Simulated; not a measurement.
Geometry optimisation: input, command and trajectory.

```yaml
crystal:
  lattice:
    - [3.7286555905, 0.0, 0.0]
    - [0.0, 3.9227596822, 0.0]
    - [0.0, 0.0, 6.590042213]
  atoms:
    - { symbol: Ta, position: [0.5, 0.0, 0.5] }
    - { symbol: Ta, position: [0.0, 0.0, 0.0] }
    - { symbol: O, position: [0.0, 0.0, 0.3203435099] }
    - { symbol: O, position: [0.0, 0.0, 0.6796564901] }
    - { symbol: O, position: [0.5, 0.5, 0.5] }
    - { symbol: O, position: [0.5, 0.0, 0.0] }
    - { symbol: O, position: [0.0, 0.5, 0.0] }
basis:
  ecutwfc: 420
kpoints:
  mp_grid: { grid: [10, 10, 6] }
hamiltonian:
  xc: pbe
scf:
  occupations: { method: gaussian, width: 0.02 }
output:
  forces: true
  stress: true
  eigenvalues: true
relax:
  adjacent_minimum: "off"
  f_tol: 0.01
  max_steps: 30
  cell: { stress_tol: 0.1, fix: [volume] }
```

```bash
dft run input.yaml --threads 2 --pin off --max-ram 5120MiB --backend cpu --events-out ev --progress --plain --runs-dir out
```

Computed with an electronic-structure code, DFT PBE, scalar-relativistic, plane waves, PAW.

The volume is held at 1.03 times that of the relaxed cell.

Of 5 frames 4 are shown, positions in Å and forces in eV/Å; the SCF threshold varies from step to step. Steps run on the plane waves of an earlier cell, with a Pulay correction in the pressure. The basis is chosen afresh for the last frame, the zero of the energies, and at times for earlier ones too; energy and pressure step there, also at an unchanged geometry.

```xyz
7
Lattice="3.7287 0.0000 0.0000 0.0000 3.9228 0.0000 0.0000 0.0000 6.5900" Properties=species:S:1:pos:R:3:forces:R:3 pbc="T T T" step=1 free_energy_over_end_meV_per_atom=1.28 pressure_GPa=-6.30
Ta    1.8643    0.0000    3.2950    0.0000    0.0000    0.0000
Ta    0.0000    0.0000    0.0000    0.0000    0.0000    0.0000
O     0.0000    0.0000    2.1111    0.0000    0.0000   -0.0302
O     0.0000    0.0000    4.4790    0.0000    0.0000    0.0302
O     1.8643    1.9614    3.2950    0.0000    0.0000    0.0000
O     1.8643    0.0000    0.0000    0.0000    0.0000    0.0000
O     0.0000    1.9614    0.0000    0.0000    0.0000    0.0000
7
Lattice="3.7101 0.0000 0.0000 0.0000 3.9093 0.0000 0.0000 0.0000 6.6457" Properties=species:S:1:pos:R:3:forces:R:3 pbc="T T T" step=2 free_energy_over_end_meV_per_atom=0.30 pressure_GPa=-5.25
Ta    1.8551    0.0000    3.3229    0.0000    0.0000    0.0000
Ta    0.0000    0.0000    0.0000    0.0000    0.0000    0.0000
O     0.0000    0.0000    2.1186    0.0000    0.0000    0.2297
O     0.0000    0.0000    4.5271    0.0000    0.0000   -0.2297
O     1.8551    1.9547    3.3229    0.0000    0.0000    0.0000
O     1.8551    0.0000    0.0000    0.0000    0.0000    0.0000
O     0.0000    1.9547    0.0000    0.0000    0.0000    0.0000
7
Lattice="3.7125 0.0000 0.0000 0.0000 3.9097 0.0000 0.0000 0.0000 6.6409" Properties=species:S:1:pos:R:3:forces:R:3 pbc="T T T" step=3 free_energy_over_end_meV_per_atom=0.04 pressure_GPa=-5.36
Ta    1.8562    0.0000    3.3204    0.0000    0.0000    0.0000
Ta    0.0000    0.0000    0.0000    0.0000    0.0000    0.0000
O     0.0000    0.0000    2.1239    0.0000    0.0000    0.0380
O     0.0000    0.0000    4.5169    0.0000    0.0000   -0.0380
O     1.8562    1.9549    3.3204    0.0000    0.0000    0.0000
O     1.8562    0.0000    0.0000    0.0000    0.0000    0.0000
O     0.0000    1.9549    0.0000    0.0000    0.0000    0.0000
7
Lattice="3.7114 0.0000 0.0000 0.0000 3.9098 0.0000 0.0000 0.0000 6.6425" Properties=species:S:1:pos:R:3:forces:R:3 pbc="T T T" step=5 free_energy_over_end_meV_per_atom=0.00 pressure_GPa=-5.33
Ta    1.8557    0.0000    3.3213    0.0000    0.0000    0.0000
Ta    0.0000    0.0000    0.0000    0.0000    0.0000    0.0000
O     0.0000    0.0000    2.1257    0.0000    0.0000    0.0009
O     0.0000    0.0000    4.5168    0.0000    0.0000   -0.0009
O     1.8557    1.9549    3.3213    0.0000    0.0000    0.0000
O     1.8557    0.0000    0.0000    0.0000    0.0000    0.0000
O     0.0000    1.9549    0.0000    0.0000    0.0000    0.0000
```

It took 60 s on 2 threads of Arm Neoverse V2 (shared host), peak memory 0.62 GiB.

Spin–orbit coupling is left out, which can shift energies with elements as heavy as these.